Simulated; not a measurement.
# Cd2SeS (P3m1): a series of runs

One crystal, Cd2SeS, is run at these levels: PBEsol; tasks: relaxation of cell and atoms.

All numbers are computed with an electronic-structure code; they aren't measurements. Logs are shortened: lines on timing, memory, paths and dates and some standing lists are left out, and cuts for length are marked.

### Step 1. Starting point

The structure is trigonal, space group P3m1 (No. 156). Conventional cell: a = 4.298 Å, b = 4.298 Å, c = 7.008 Å, α = 90.00°, β = 90.00°, γ = 120.00°. Cd (site symmetry 3m) has 3 S at 2.60 Å and 1 Se at 2.69 Å as nearest neighbours. Cd (site symmetry 3m) is surrounded by 1 S at 2.58 Å and 3 Se at 2.66 Å. Se (site symmetry 3m) has 4 Cd at 2.66 to 2.69 Å as nearest neighbours. S (site symmetry 3m) is surrounded by 4 Cd at 2.58 to 2.60 Å.

The cell comes from a database or a generator and needn't be the stable form of this composition.

### Step 2. Relaxation of cell and atoms, PBEsol

The input, input.yaml:

```yaml
crystal:
  lattice:
    - [4.2976524075, 0.0, 0.0]
    - [-2.1488262038, 3.7218761616, 0.0]
    - [0.0, 0.0, 7.0078730001]
  atoms:
    - { symbol: Cd, position: [0.3333333333, 0.6666666667, 0.009644] }
    - { symbol: Cd, position: [0.0, 0.0, 0.490227] }
    - { symbol: Se, position: [0.3333333333, 0.6666666667, 0.625746] }
    - { symbol: S, position: [0.0, 0.0, 0.122382] }
hamiltonian:
  xc: pbesol
  pseudopotentials: { kind: paw }
kpoints:
  mp_grid: { grid: [7, 7, 4] }
scf:
  occupations: { method: fermi_dirac, width: 0.05 }
output:
  forces: true
  stress: true
  eigenvalues: true
relax:
  f_tol: 0.01
  max_steps: 40
  cell: { stress_tol: 0.05 }
```

Potentials or basis: built-in PAW.

On the command line:

```sh
$ dft run input.yaml --threads 2 --pin off --max-ram 5632MiB --backend cpu --events-out ev --progress --plain --runs-dir out
```

Standard output:

```text
Warning: RAYON_NUM_THREADS=2 ignored (pool sized by the plan → 2); use --threads N
Engine: dft, aarch64-unknown-linux-gnu
Pseudopotentials: kind: paw
Pseudopotential: Cd, paw, valence charge 20, recommended cutoff 420 eV (normal), Cd.paw
Pseudopotential: Se, paw, valence charge 16, recommended cutoff 420 eV (normal), Se.paw
Pseudopotential: S, paw, valence charge 6, recommended cutoff 420 eV (normal), S.paw
Functional definition: PBEsol
  exchange = pbesol_x
  correlation = pbesol_c
Crystal: 4 atoms, lattice volume = 112.093 Å³
Basis set: ecut = 420 eV, 2189 PW (Γ), exchange–correlation on 60×60×96 points (8 copies of the dense FFT grid, shifted against one another)
Bands: 38, of which v1, the nominal top of the filled ones, is band 31 counted from 1 (30 counted from 0)
Symmetry: 6 space group operations
Space group: P3m1 (ITA 156), of the structure as read, at distance tolerance 4.8e-5 Å
k-points: 28 of 196 (time reversal used)
Non-local potential: Cd, projectors of the file, l = 0: 3, l = 1: 2, l = 2: 2, l = 3: 1
Non-local potential: Se, projectors of the file, l = 0: 2, l = 1: 2, l = 2: 3, l = 3: 1
Non-local potential: S, projectors of the file, l = 0: 2, l = 1: 2, l = 2: 2
PAW form: soft (Blöchl's): semilocal exchange-correlation on the pseudo side does not see the compensation charge
PAW frozen core: Cd, regenerated for the run's functional, and the local potential with it (the file was generated under x = pbe(κ = 0.804, μ = 0.2195149727645171), c = pbe(β = 0.06672455060314922))
PAW frozen core: Se, regenerated for the run's functional, and the local potential with it (the file was generated under x = pbe(κ = 0.804, μ = 0.2195149727645171), c = pbe(β = 0.06672455060314922))
PAW frozen core: S, regenerated for the run's functional, and the local potential with it (the file was generated under x = pbe(κ = 0.804, μ = 0.2195149727645171), c = pbe(β = 0.06672455060314922))
PAW one-centre angular grid: Cd, 590 points (default); XC on 64 Gauss nodes
PAW one-centre angular grid: Se, 590 points (default); XC on 64 Gauss nodes
PAW one-centre angular grid: S, 110 points (default); XC on 64 Gauss nodes
Initial density: superposition of atomic densities (neutral atoms: chi_scale 0, normalization atom), corrected by the library's trained network
Initial wavefunctions: pseudopotential atomic-orbital guess
Functional: x = pbesol(κ = 0.804, μ = 0.12345679012345678), c = pbesol(β = 0.046)
SCF iter   1: F=—  HF=-22679.547774 eV  |F-HF|=—  |Δ(HF+E_count)|=         —  Δρ=4.74e-3  dr2=3.41e-2  ethr=1.77e-3  ⟨swp⟩=6.3  Hψ=4079  notcnv=0  defer=5
preconditioner: auto → Resta (q_TF=auto, 2.472 Å⁻¹)  ε∞=4.3  [insulator: Δε(μ)=0.515 eV  Ē_g=11.535 eV  σ=0.050 eV  W_gap=0.99  n_scr=34 (ndim 8)  ℏωp=21.0 eV  f_vac=0.184  D(μ)=0.00/eV (n_scr^D=0)  ε∞_Penn≈4.3]
SCF iter   2: F=—  HF=-22679.539050 eV  |F-HF|=—  |Δ(HF+E_count)|=   8.72e-3  Δρ=1.76e-3  dr2=5.57e-3  ethr=5.50e-5  ⟨swp⟩=3.0  Hψ=2036  notcnv=0  defer=45
SCF iter   3: F=—  HF=-22679.537815 eV  |F-HF|=—  |Δ(HF+E_count)|=   1.24e-3  Δρ=4.95e-4  dr2=3.84e-4  ethr=8.98e-6  ⟨swp⟩=2.0  Hψ=1464  notcnv=0  defer=45
SCF iter   4: F=—  HF=-22679.537914 eV  |F-HF|=—  |Δ(HF+E_count)|=   9.84e-5  Δρ=1.95e-4  dr2=6.55e-5  ethr=6.19e-7  ⟨swp⟩=2.0  Hψ=1503  notcnv=0  defer=45
SCF iter   5: F=—  HF=-22679.538000 eV  |F-HF|=—  |Δ(HF+E_count)|=   8.63e-5  Δρ=6.63e-5  dr2=8.93e-6  ethr=1.06e-7  ⟨swp⟩=2.0  Hψ=1644  notcnv=0  defer=45
SCF iter   6: F=—  HF=-22679.538014 eV  |F-HF|=—  |Δ(HF+E_count)|=   1.42e-5  Δρ=2.88e-5  dr2=1.16e-6  ethr=1.44e-8  ⟨swp⟩=2.0  Hψ=1644  notcnv=0  defer=45
SCF iter   7: F=—  HF=-22679.538016 eV  |F-HF|=—  |Δ(HF+E_count)|=   1.57e-6  Δρ=1.22e-5  dr2=1.71e-7  ethr=1.87e-9  ⟨swp⟩=2.0  Hψ=1728  notcnv=0  defer=45
SCF iter   8: F=-22679.538016 eV  HF=-22679.538016 eV  |F-HF|=3.68e-8  |Δ(HF+E_count)|=   3.17e-7  Δρ=2.96e-6  dr2=1.38e-8  ethr=1.61e-10  ⟨swp⟩=8.3  Hψ=4700  notcnv=0
SCF 1 converged in 8 iterations: F = -22679.538016 eV  dr2 = 1.38e-8
relax step   1: F+E_penalty+E_count = -22679.53801603 eV  Δ(F+E_penalty+E_count) = +0.000e0 eV  max|allowed force component| = 3.143e-2 eV/Å  Δτ_max = 0.0000 Å  P = -2.951 GPa  Ω = 112.093 Å³  (8 SCF iters, dr2 threshold 1.00e-7 eV, accepted)
Crystal: 4 atoms, lattice volume = 103.726 Å³
Basis set: ecut = 420 eV, 1985 PW (Γ), exchange–correlation on 60×60×96 points (8 copies of the dense FFT grid, shifted against one another)
Initial density: handed on by an earlier stage of this run
Initial wavefunctions: those handed on with the density
iter 1 solved again at ethr=1.42e-5 eV; its pass at ethr=3.10e-3 eV (dr2=8.79e-3 eV) is discarded
SCF iter   1: F=—  HF=-22679.599244 eV  |F-HF|=—  |Δ(HF+E_count)|=         —  Δρ=2.24e-3  dr2=8.62e-3  ethr=1.42e-5  ⟨swp⟩=1.6  Hψ=4991  notcnv=0
preconditioner: auto → Resta (q_TF=auto, 2.504 Å⁻¹)  ε∞=4.4  [insulator: Δε(μ)=0.694 eV  Ē_g=11.909 eV  σ=0.050 eV  W_gap=1.00  n_scr=22 (ndim 8)  ℏωp=21.9 eV  f_vac=0.145  D(μ)=0.00/eV (n_scr^D=0)  ε∞_Penn≈4.4]
SCF iter   2: F=—  HF=-22679.597182 eV  |F-HF|=—  |Δ(HF+E_count)|=   2.06e-3  Δρ=1.18e-3  dr2=1.93e-3  ethr=1.39e-5  ⟨swp⟩=2.0  Hψ=1281  notcnv=0
[... 18 lines left out ...]
Crystal: 4 atoms, lattice volume = 105.489 Å³
Basis set: ecut = 420 eV, 2033 PW (Γ), exchange–correlation on 60×60×96 points (8 copies of the dense FFT grid, shifted against one another)
iter 1 solved again at ethr=5.09e-8 eV; its pass at ethr=3.10e-3 eV (dr2=3.16e-5 eV) is discarded
SCF iter   1: F=—  HF=-22679.603670 eV  |F-HF|=—  |Δ(HF+E_count)|=         —  Δρ=1.54e-4  dr2=2.12e-5  ethr=5.09e-8  ⟨swp⟩=2.0  Hψ=4732  notcnv=0
preconditioner: auto → Resta (q_TF=auto, 2.497 Å⁻¹)  ε∞=4.4  [insulator: Δε(μ)=0.667 eV  Ē_g=11.823 eV  σ=0.050 eV  W_gap=1.00  n_scr=22 (ndim 8)  ℏωp=21.7 eV  f_vac=0.156  D(μ)=0.00/eV (n_scr^D=0)  ε∞_Penn≈4.4]
SCF iter   2: F=—  HF=-22679.603657 eV  |F-HF|=—  |Δ(HF+E_count)|=   1.30e-5  Δρ=6.88e-5  dr2=3.69e-6  ethr=3.42e-8  ⟨swp⟩=2.0  Hψ=1257  notcnv=0
SCF iter   3: F=—  HF=-22679.603656 eV  |F-HF|=—  |Δ(HF+E_count)|=   1.11e-6  Δρ=1.35e-5  dr2=2.29e-7  ethr=5.95e-9  ⟨swp⟩=2.0  Hψ=1708  notcnv=0
SCF iter   4: F=—  HF=-22679.603656 eV  |F-HF|=—  |Δ(HF+E_count)|=   5.98e-8  Δρ=5.62e-6  dr2=5.12e-8  ethr=5.19e-11  ⟨swp⟩=5.7  Hψ=4358  notcnv=0
SCF iter   5: F=-22679.603656 eV  HF=-22679.603656 eV  |F-HF|=4.42e-9  |Δ(HF+E_count)|=   3.97e-9  Δρ=1.67e-6  dr2=4.86e-9  ethr=5.19e-11  ⟨swp⟩=4.3  Hψ=3539  notcnv=0
SCF 4 converged in 5 iterations: F = -22679.603656 eV  dr2 = 4.86e-9
relax step   4: F+E_penalty+E_count = -22679.60365563 eV  Δ(F+E_penalty+E_count) = -1.123e-4 eV  max|allowed force component| = 7.352e-3 eV/Å  Δτ_max = 0.0020 Å  P = -0.005 GPa  Ω = 105.489 Å³  energy of the carried Pulay correction = +9.550e-4 eV  (5 SCF iters, dr2 threshold 3.21e-8 eV, accepted)
Initial wavefunctions: pseudopotential atomic-orbital guess (no wavefunctions were taken with the density)
iter 1 solved again at ethr=1.25e-7 eV; its pass at ethr=3.10e-3 eV (dr2=7.76e-5 eV) is discarded
SCF iter   1: F=—  HF=-22679.602640 eV  |F-HF|=—  |Δ(HF+E_count)|=         —  Δρ=1.01e-4  dr2=1.78e-6  ethr=1.25e-7  ⟨swp⟩=3.0  Hψ=6808  notcnv=0
preconditioner: auto → Resta (q_TF=auto, 2.497 Å⁻¹)  ε∞=4.4  [insulator: Δε(μ)=0.668 eV  Ē_g=11.823 eV  σ=0.050 eV  W_gap=1.00  n_scr=22 (ndim 8)  ℏωp=21.7 eV  f_vac=0.158  D(μ)=0.00/eV (n_scr^D=0)  ε∞_Penn≈4.4]
SCF iter   2: F=—  HF=-22679.602635 eV  |F-HF|=—  |Δ(HF+E_count)|=   5.17e-6  Δρ=4.70e-5  dr2=4.65e-7  ethr=2.87e-9  ⟨swp⟩=2.0  Hψ=1782  notcnv=0
SCF iter   3: F=—  HF=-22679.602635 eV  |F-HF|=—  |Δ(HF+E_count)|=   2.88e-7  Δρ=1.31e-5  dr2=3.40e-8  ethr=7.50e-10  ⟨swp⟩=2.1  Hψ=1932  notcnv=0
SCF iter   4: F=—  HF=-22679.602635 eV  |F-HF|=—  |Δ(HF+E_count)|=   2.03e-8  Δρ=9.42e-7  dr2=4.10e-10  ethr=5.48e-11  ⟨swp⟩=2.5  Hψ=1878  notcnv=0
SCF iter   5: F=—  HF=-22679.602635 eV  |F-HF|=—  |Δ(HF+E_count)|=  4.40e-10  Δρ=2.57e-7  dr2=6.15e-11  ethr=1.00e-12  ⟨swp⟩=4.7  Hψ=3744  notcnv=0
SCF iter   6: F=-22679.602635 eV  HF=-22679.602635 eV  |F-HF|=2.18e-11  |Δ(HF+E_count)|=  2.55e-11  Δρ=8.20e-8  dr2=1.28e-11  ethr=1.00e-12  ⟨swp⟩=4.0  Hψ=3549  notcnv=0
SCF 5 converged in 6 iterations: F = -22679.602635 eV  dr2 = 1.28e-11
relax step   5: F+E_penalty+E_count = -22679.60263520 eV  Δ(F+E_penalty+E_count) = +1.020e-3 eV  max|allowed force component| = 7.356e-3 eV/Å  Δτ_max = 0.0000 Å  P = -0.003 GPa  Ω = 105.489 Å³  stress off target by 7.66e-3 GPa  SCF on the basis re-selected at this cell (its energy is not comparable with the rows above)  (6 SCF iters)
basis re-selected at this cell: Δ(F+E_penalty+E_count) = +1.020e-3 eV, ΔP = +0.002 GPa vs the last step (what re-selecting the basis moved, of the pressure what is left beyond the Pulay correction that the steps carried, after the strain that the cell walked since its last selection, with what the two solves' SCF thresholds leave and, on support functions, any second-order correction that the steps lacked; it is no measure of the basis error at this ecutwfc). This SCF's stress stands 7.66e-3 GPa from its target on what of the cell is left free (relax.cell.stress_tol is 5.00e-2 GPa) and its largest allowed force component is 7.36e-3 eV/Å (relax.f_tol is 1.00e-2 eV/Å): within both
SCF converged after 6 iterations
Free energy (F): -22679.602635 eV
Harris-Foulkes:  -22679.602635 eV  (|F-HF|=2.18e-11)
Internal energy: -22679.602617 eV  (E = F + TS)
E sigma→0 (E₀):  -22679.602626 eV
Entropy (-TS):   -0.000018 eV (-0.004 meV/atom)
Fermi energy:    7.611267 eV
--- Per-component energies (eV) ---
  E_band       = -1401.152394
  E_kinetic    = 1234.868538
  E_local      = -10580.137036  (includes V_loc(G=0)·N_el)
  E_nonlocal   = -490.684851
  E_hartree    = 4964.132471
  E_xc         = -549.811983
  E_vxc        = -626.813736  (∫ρ·V_xc dr)
  E_paw        = -10480.001824  (= ΣΔE_a)
  E_vpaw       = -866.649576  (= ΣTr[D̂ρ^β])
  E_aug_tail   = -0.000543  (compensation charges beyond the density's cutoff)
  E_ewald      = -6779.721709
  E_core_change = 1.754319  (= ΣΔE_core)
  E_smearing   = -0.000018  (= −TS)
  E_closure    = -0.000000  (closes the sum)
  Σ components = -22679.602635   (vs F -22679.602635, Δ=0.00e0)
--- Forces (eV/Å), atoms counted from 1 ---
  atom   1  Cd     0.00000000     0.00000000     0.00193712
  atom   2  Cd     0.00000000    -0.00000000     0.00246029
  atom   3  Se     0.00000000     0.00000000    -0.00735545
  atom   4  S     -0.00000000    -0.00000000     0.00295835
  max |Σ_I F_I| component: 3.07e-7 eV/Å
--- Stress (GPa, compression-positive) ---
       -0.007661       0.000000       0.000000
       -0.000000      -0.007661      -0.000000
        0.000000      -0.000000       0.007084
  P = ⅓ Tr σ = -0.0027 GPa (-0.027 kbar)
--- Band table (eV; the first three rows and the last of 28) ---
  k-point 0: bands = ["-94.2803", "-94.1736", "-55.3902", "-55.3773", "-55.3773", "-55.2784", "-55.2784", "-55.2664", "-39.3913", "-39.3866", "-39.3866", "-39.3772", "-39.3772", "-5.3807", "-4.9587", "-0.7116", "-0.7116", "-0.6810", "-0.5495", "-0.5495", "-0.3153", "-0.3153", "-0.1905", "-0.1905", "0.0877", "2.6655", "6.2635", "6.2635", "7.0534", "7.2496", "7.2496", "7.9180", "9.5732", "13.2081", "13.2081", "13.5056", "14.3623", "14.3623"]
  k-point 1: bands = ["-94.2803", "-94.1736", "-55.3902", "-55.3773", "-55.3773", "-55.2784", "-55.2784", "-55.2664", "-39.3913", "-39.3866", "-39.3866", "-39.3772", "-39.3772", "-5.3193", "-5.0182", "-0.7091", "-0.7091", "-0.6397", "-0.5586", "-0.5586", "-0.3052", "-0.3052", "-0.1949", "-0.1949", "-0.1457", "3.2427", "5.9406", "6.3385", "6.3385", "7.1586", "7.1586", "8.8908", "9.6728", "13.0077", "13.2826", "13.2826", "14.0728", "14.0810"]
  k-point 2: bands = ["-94.2803", "-94.1736", "-55.3902", "-55.3774", "-55.3774", "-55.2784", "-55.2784", "-55.2664", "-39.3913", "-39.3866", "-39.3866", "-39.3772", "-39.3772", "-5.1919", "-5.1437", "-0.7061", "-0.7061", "-0.5679", "-0.5679", "-0.5131", "-0.4288", "-0.2941", "-0.2941", "-0.2004", "-0.2004", "4.4047", "4.5959", "6.4345", "6.4345", "7.0467", "7.0467", "9.4802", "9.8244", "12.7647", "13.2946", "13.4819", "13.4819", "13.7022"]
  k-point 27: bands = ["-94.2803", "-94.1736", "-55.3902", "-55.3776", "-55.3775", "-55.2787", "-55.2786", "-55.2663", "-39.3913", "-39.3866", "-39.3866", "-39.3772", "-39.3772", "-4.8803", "-4.8606", "-0.5489", "-0.5369", "-0.5024", "-0.4439", "-0.3316", "-0.3183", "-0.2587", "-0.2185", "0.1931", "0.2008", "2.9407", "3.1378", "4.5965", "4.9879", "5.8268", "6.0954", "11.0202", "11.0875", "12.6345", "12.9152", "13.3257", "13.8321", "15.2790"]
--- Relaxed structure (4 steps of the walk, 4 accepted, 1 SCFs on fresh bases) ---
  F+E_penalty+E_count = -22679.60263520 eV   max|allowed force component| = 7.356e-3 eV/Å   (the final SCF, on the basis selected at the relaxed cell)
  cell:  # Å, volume = 105.4892 Å³
    - [4.209916861435514, 2.827814471019921e-11, -3.204390253433877e-33]
    - [-2.104958430742246, 3.6458949498094686, 6.1612606519000915e-33]
    - [-5.225168954955917e-33, 8.584206140284722e-33, 6.872743734150328]
  atoms:
    - { symbol: Cd, position: [0.3333333333333333, 0.6666666666666665, 0.01076899882005041] }
    - { symbol: Cd, position: [3.1237642845720885e-35, -2.775557561562891e-17, 0.4887401928962987] }
    - { symbol: Se, position: [0.3333333333333333, 0.6666666666666665, 0.6269395451357695] }
    - { symbol: S, position: [6.170744660704778e-33, -2.7755575615628904e-17, 0.12155026314788142] }
```

Wall time 24 s (2 threads of Arm Neoverse V2, shared host); peak memory 0.42 GiB.

Results:

```
Free energy                            : -22679.6026 eV
Relaxed volume                         : 26.37 Å³/atom
Relaxed cell                           : a = 4.210 Å, b = 4.210 Å, c = 6.873 Å, α = 90.00°, β = 90.00°, γ = 120.00°
Space group after relaxing (to 0.05 Å) : P3m1 (No. 156)
Energy gained by relaxing              : 16.2 meV/atom
Ionic steps                            : 5
Pressure after relaxing                : 0.0 GPa
Largest force after relaxing           : 0.007 eV/Å
Band gap on the k mesh                 : 0.67 eV, direct
```

Forces on the atoms (eV/Å):
```
Cd   0.000  0.000  0.002
Cd   0.000  0.000  0.002
Se   0.000  0.000 -0.007
S    0.000  0.000  0.003
```

Step by step:
| step | energy change (eV) | largest force (eV/Å) | volume (Å³) |
| --- | --- | --- | --- |
| 1 | 0.0000 | 0.0314 | 112.09 |
| 2 | -0.0588 | 0.1182 | 103.73 |
| 3 | -0.0655 | 0.0091 | 105.69 |
| 4 | -0.0656 | 0.0074 | 105.49 |
| 5 | -0.0646 | 0.0074 | 105.49 |

Final structure:
```
Cd Se S
1.0
     4.20992    0.00000    0.00000
    -2.10496    3.64589    0.00000
     0.00000    0.00000    6.87274
Cd Se S
2 1 1
Direct
  0.33333 0.66667 0.01077
  0.00000 0.00000 0.48874
  0.33333 0.66667 0.62694
  0.00000 0.00000 0.12155
```

Caveat: odd divisions of the mesh miss points on the zone boundary, where band edges often lie, so the gap on the mesh can be too wide; the plane-wave basis is chosen anew once the cell has moved, so the energies of steps on either side of that aren't comparable; the PAW data sets come from PBE, with cores solved anew for the run's functional, which leaves a small shift of forces and pressure.

(Continued in part 2 of 2.)
